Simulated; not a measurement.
The system is CSO.

```
CELL_PARAMETERS angstrom
3.29399 1.90179 2.02352
-3.29399 1.90179 2.02352
0.00000 -3.80357 2.02352
ATOMIC_POSITIONS crystal
S 0.54100 0.54100 0.54100
O 0.99149 0.99149 0.99149
C 0.79770 0.79770 0.79770
```

The cell comes from a database or a generator and needn't be the stable form of this composition.

Base run:

| Property | Result |
| --- | --- |
| Program | unnamed code |
| Functional | r2SCAN0 form with a typed share of exact exchange |
| Potentials or basis | built-in PAW |
| Cutoff | 500 eV (not typed: the program's choice for these potentials) |
| k mesh | 4 × 4 × 4 |
| Occupations | fermi-dirac, width 0.05 eV |
| Spin | no spin polarisation |

Its results: band gap on the k mesh 6.54 eV, indirect (least direct gap 6.69 eV); pressure -2.6 GPa; largest force 2.380 eV/Å.

Problem. The run is repeated on the same cell with these changes: share of exact exchange from 0.15 to 0. What comes out?

Solution. Band gap on the k mesh 5.39 eV, indirect (least direct gap 5.52 eV); pressure -1.7 GPa; largest force 1.590 eV/Å.

Caveats: the PAW data sets come from PBE, with cores solved anew for the run's functional, which leaves a small shift of forces and pressure; forces of over 1 eV/Å show positions far from the minimum, so gaps and moduli don't describe the material at rest; the thresholds are loose for stress (some runs).

A k mesh can miss the band edges.

Time and hardware: of two timed runs behind this (inputs of 3 atoms), the shorter needed 1.6 s of wall time and the longer 17 s, on 2 threads of Intel Xeon 6975P-C (Granite Rapids). Launch command: `dft run input.yaml --threads 2 --pin off --max-ram 5632MiB --backend cpu --events-out ev --progress --plain --runs-dir out`. The hosts were shared with other jobs. The program was a development build.
